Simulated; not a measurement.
SnO2: Electric field gradients

The cell is a computed structure from the Materials Project (it need not be an observed phase), taken as it stands.

```
CELL_PARAMETERS angstrom
9.33468 0.00000 0.00000
0.00000 3.22457 0.00000
0.00000 0.00000 11.35355
ATOMIC_POSITIONS crystal
Sn 0.41264 0.75000 0.60270
Sn 0.08736 0.25000 0.10270
Sn 0.91264 0.75000 0.89730
Sn 0.58736 0.25000 0.39730
Sn 0.55243 0.25000 0.88302
Sn 0.44757 0.75000 0.11698
Sn 0.05243 0.25000 0.61698
Sn 0.94757 0.75000 0.38302
O 0.92099 0.75000 0.57125
O 0.07901 0.25000 0.42875
O 0.42099 0.75000 0.92875
O 0.57901 0.25000 0.07125
O 0.03356 0.75000 0.21389
O 0.96644 0.25000 0.78611
O 0.53356 0.75000 0.28611
O 0.46644 0.25000 0.71389
O 0.61569 0.75000 0.51306
O 0.38431 0.25000 0.48694
O 0.11569 0.75000 0.98694
O 0.88431 0.25000 0.01306
O 0.80455 0.25000 0.35219
O 0.19545 0.75000 0.64780
O 0.69545 0.75000 0.85220
O 0.30455 0.25000 0.14780
```

Atom numbers follow the list; atoms alike are taken as one site, whose name carries the number of the first.

Method: Kohn–Sham DFT, LDA, plane waves and PAW (field gradients read without the response of the frozen cores, which leaves them typically 4 to 6 % off), scalar-relativistic, 420 eV cutoff, Γ-centred 3×6×2 k-points, Fermi–Dirac smearing 0.02 eV.

Conventions: |V_zz| ≥ |V_yy| ≥ |V_xx|, η = (V_xx − V_yy)/V_zz, C_Q = eQV_zz/h.

¹⁷O: I = 5/2, Q = -25.58 mb. Q values from Pyykkö, Mol. Phys. 116, 1328 (2018).

(1) Which values are expected at the nuclei?

## Answers

(1) 

```
site  atoms (order as listed)          first shell  V_zz (10²¹ V/m²)     η  C_Q (MHz)
 Sn1               1, 2, 3, 4   6 O at 2.09–2.15 Å             -5.98  0.88          –
 Sn5               5, 6, 7, 8   6 O at 2.08–2.15 Å             -6.18  0.80          –
  O9            9, 10, 11, 12  3 Sn at 2.09–2.15 Å             -7.05  0.03       4.36
 O13           13, 14, 15, 16  3 Sn at 2.08–2.11 Å            -11.84  0.08       7.33
 O17           17, 18, 19, 20  3 Sn at 2.10–2.15 Å             -7.18  0.06       4.44
 O21           21, 22, 23, 24  3 Sn at 2.09–2.12 Å            -11.09  0.07       6.86
```

At O9, O13, O17 and O21 V_zz stands upright on the plane through its three neighbours (within 6°) in each case.

Sn has no stable isotope with a ground-state quadrupole moment in the table, so no C_Q is given.

At this cell the LDA pressure is -9 GPa, so with LDA the cell would shrink if it were relaxed. The largest force is 0.6 eV/Å, so the atoms aren't at the calculated equilibrium and relaxing them would move these values. Without spin–orbit coupling (the program notes it for Sn) the gradients can shift by some per cent, and by up to a factor of two, as the program warns.

Hardware: 1 thread of Intel Xeon Platinum 8488C (Sapphire Rapids) (x86_64; 16 cores open to the job, memory cap 3.0 GiB, no GPU), a shared host with a load of 0.1 a core. Wall time 46 s, CPU time 46 s, peak memory 0.86 GiB.
